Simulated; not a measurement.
A 6-atom cell of BaHI started from a crystallographic database with hydrogen sites as listed at its r2SCAN geometry, run in a PAW code at 3 levels of theory. Non-magnetic throughout; all numbers are computed.

The LDA input:
```yaml
crystal:
  lattice:
    - [4.7397915205, 0.0, 0.0]
    - [0.0, 4.7397915205, 0.0]
    - [0.0, 0.0, 7.8237989311]
  atoms:
    - { symbol: Ba, position: [0.0, 0.5, 0.1721190935] }
    - { symbol: Ba, position: [0.5, 0.0, 0.8278809065] }
    - { symbol: H, position: [0.0, 0.0, 0.0] }
    - { symbol: H, position: [0.5, 0.5, 0.0] }
    - { symbol: I, position: [0.0, 0.5, 0.6603600105] }
    - { symbol: I, position: [0.5, 0.0, 0.3396399895] }
kpoints:
  mp_grid: { grid: [6, 6, 4] }
  band_path:
    path:
      - [0.0, 0.0, 0.0]
      - [0.0, 0.5, 0.0]
      - [0.5, 0.5, 0.0]
      - [0.0, 0.0, 0.5]
      - [0.0, 0.5, 0.5]
      - [0.5, 0.5, 0.5]
    npoints: 1
hamiltonian:
  xc: lda
scf:
  occupations: { method: fixed }
  n_extra_bands: 5
output:
  forces: true
  stress: true
  eigenvalues: true
```

Main results, then, where recorded, the levels near the gap in eV from the Fermi energy (columns number the bands from 0), one row a point of the path (Γ, X, M, Z, R, A):
```
Crystal: 6 atoms, lattice volume = 175.767 Å³
Symmetry: 16 space group operations
Space group: P4/nmm (ITA 129)
```
```
Basis set: ecut = 420 eV, 3419 PW (Γ)
k-points: 30 of 144
SCF converged after 6 iterations
Free energy (F): -26309.730144 eV
Fermi energy:    5.947959 eV
--- Forces (eV/Å), atoms counted from 1 ---
  atom   1  Ba      0.00000      0.00000      0.01102
  atom   2  Ba      0.00000      0.00000    -0.01102
  atom   3  H       0.00000      0.00000      0.00000
  atom   4  H       0.00000      0.00000      0.00000
  atom   5  I       0.00000      0.00000      0.08197
  atom   6  I       0.00000      0.00000    -0.08197
--- Stress (GPa, compression-positive) ---
       -2.865482       0.000000       0.000000
        0.000000      -2.865482       0.000000
        0.000000       0.000000      -2.661392
  P = ⅓ Tr σ = -2.7975 GPa (-27.975 kbar)
```
```tsv
band_24	band_25	band_26	band_27	band_28	band_29	band_30
-1.390	-1.103	-1.103	-1.014	2.959	3.305	3.745
-1.707	-1.707	-0.473	-0.473	3.494	3.494	3.607
-1.574	-1.574	-1.001	-1.001	3.067	3.067	5.679
-1.378	-1.038	-1.038	0.000	2.569	3.607	3.809
-1.587	-1.587	-0.778	-0.778	3.921	3.921	4.163
-1.532	-1.532	-0.950	-0.950	4.405	4.405	5.581
```

The LDA gap is direct at Z: 2.57 eV.

PBE+SOC. Against the first input these blocks differ (the band path and keys that only write files left aside):
```yaml
hamiltonian:
  xc: pbe
scf:
  occupations: { method: fixed }
  n_extra_bands: 10
magnetization:
  noncollinear: true
  spin_orbit: true
```

```
Basis set: ecut = 420 eV, 3419 PW (Γ)
k-points: 30 of 144
SCF converged after 10 iterations
Free energy (F): -26979.661476 eV
Fermi energy:    6.274943 eV
--- Forces (eV/Å), atoms counted from 1 ---
  atom   1  Ba      0.00000      0.00000    -0.03580
  atom   2  Ba      0.00000      0.00000      0.03580
  atom   3  H       0.00000      0.00000      0.00000
  atom   4  H       0.00000      0.00000      0.00000
  atom   5  I       0.00000      0.00000      0.00580
  atom   6  I       0.00000      0.00000    -0.00580
--- Stress (GPa, compression-positive) ---
        0.089760       0.000000       0.000000
        0.000000       0.089760       0.000000
        0.000000       0.000000       0.196102
  P = ⅓ Tr σ = 0.1252 GPa (1.252 kbar)
```
```tsv
band_48	band_49	band_50	band_51	band_52	band_53	band_54	band_55	band_56	band_57	band_58	band_59	band_60	band_61
-1.492	-1.492	-1.119	-1.119	-1.006	-1.006	-0.835	-0.835	3.047	3.047	3.395	3.395	3.766	3.766
-1.632	-1.632	-1.632	-1.632	-0.533	-0.533	-0.533	-0.533	3.576	3.576	3.576	3.576	3.687	3.687
-1.442	-1.442	-1.442	-1.442	-1.120	-1.120	-1.120	-1.120	3.216	3.216	3.216	3.216	5.713	5.713
-1.570	-1.570	-1.482	-1.482	-0.763	-0.763	0.000	0.000	2.665	2.665	3.802	3.802	3.843	3.843
-1.422	-1.422	-1.422	-1.422	-0.864	-0.864	-0.864	-0.864	4.007	4.007	4.007	4.007	4.227	4.227
-1.503	-1.503	-1.503	-1.503	-1.055	-1.055	-1.055	-1.055	4.507	4.507	4.507	4.507	5.628	5.628
```

With PBE+SOC the gap is 2.66 eV and direct, at Z. The mean pressure is +0.13 GPa (compression positive), so PBE+SOC would enlarge the cell's volume.

r2SCANh. Against the first input these blocks differ (the band path and keys that only write files left aside):
```yaml
kpoints:
  mp_grid: { grid: [4, 4, 2] }
hamiltonian:
  xc: r2scanh
```

```
Basis set: ecut = 500 eV, 4501 PW (Γ)
k-points: 12 of 32
Exchange kernel: α = 0.1000, full range, Wigner–Seitz truncation, v(0) = 10796.3394 eV·Å³, q-mesh 4×4×2
hybrid outer 1: dexx = +4.637e-4 eV, tail = 4.97e-7 eV
hybrid outer 2: dexx = +3.764e-9 eV, tail = 1.32e-9 eV, Δε = 3.66e-4 eV, ΔF = 4.98e-4 eV/Å
hybrid SCF converged: 2 outer / 10 inner (+3 warm-up)
Free energy (F): -27025.900967 eV
Fermi energy:    5.578569 eV
--- Forces (eV/Å), atoms counted from 1 ---
  atom   1  Ba      0.00000      0.00000      0.00853
  atom   2  Ba      0.00000      0.00000    -0.00853
  atom   3  H       0.00000      0.00000      0.00000
  atom   4  H       0.00000      0.00000      0.00000
  atom   5  I       0.00000      0.00000      0.00506
  atom   6  I       0.00000      0.00000    -0.00506
--- Stress (GPa, compression-positive) ---
       -0.089996       0.000000       0.000000
        0.000000      -0.089996       0.000000
        0.000000       0.000000       0.017827
  P = ⅓ Tr σ = -0.0541 GPa (-0.541 kbar)
```
```tsv
band_24	band_25	band_26	band_27	band_28	band_29	band_30
-1.469	-1.114	-1.114	-0.947	4.184	4.578	5.012
-1.732	-1.732	-0.500	-0.500	4.791	4.791	4.862
-1.596	-1.596	-1.100	-1.100	4.476	4.476	7.050
-1.460	-1.053	-1.053	0.000	3.755	5.091	5.091
-1.580	-1.580	-0.849	-0.849	5.207	5.207	5.450
-1.579	-1.579	-1.024	-1.024	5.810	5.810	6.944
```

r2SCANh gives a direct gap of 3.75 eV at Z. The mean stress, -0.1 GPa, is small, and the program warns that its thresholds are loose for a hybrid's stress.

The hybrids run on coarser meshes, which limits their stresses and small splittings of levels.

Totals of different functionals, or with and without spin-orbit coupling, can't be compared.

Only the levels marked +SOC include spin-orbit coupling.

The meshes of the hybrids are coarse, so their gaps aren't converged to the digits shown.

Run times: 6 timed runs behind this (inputs of 6 atoms) took 4.8 to 41 s of wall time each (median 19 s), on 2 threads of AMD EPYC 7R13 (Zen 3), plus one NVIDIA H100 GPU for 2 of the runs. Among them: LDA single point, 4.8 s on 2 threads; PBE band structure, 9.2 s on 2 threads; PBE relaxation, 28 s on 2 threads; r2SCANh single point, 35 s on one NVIDIA H100 GPU, with 2 threads; r2SCAN relaxation, 41 s on 2 threads. Launch command of the longest: `dft run input.yaml --threads 2 --pin off --max-ram 20275MiB --backend cpu --events-out ev --progress --plain --runs-dir out`. The times give a sense of scale, and aren't a controlled comparison. The hosts were shared with other jobs. The program was a development build.
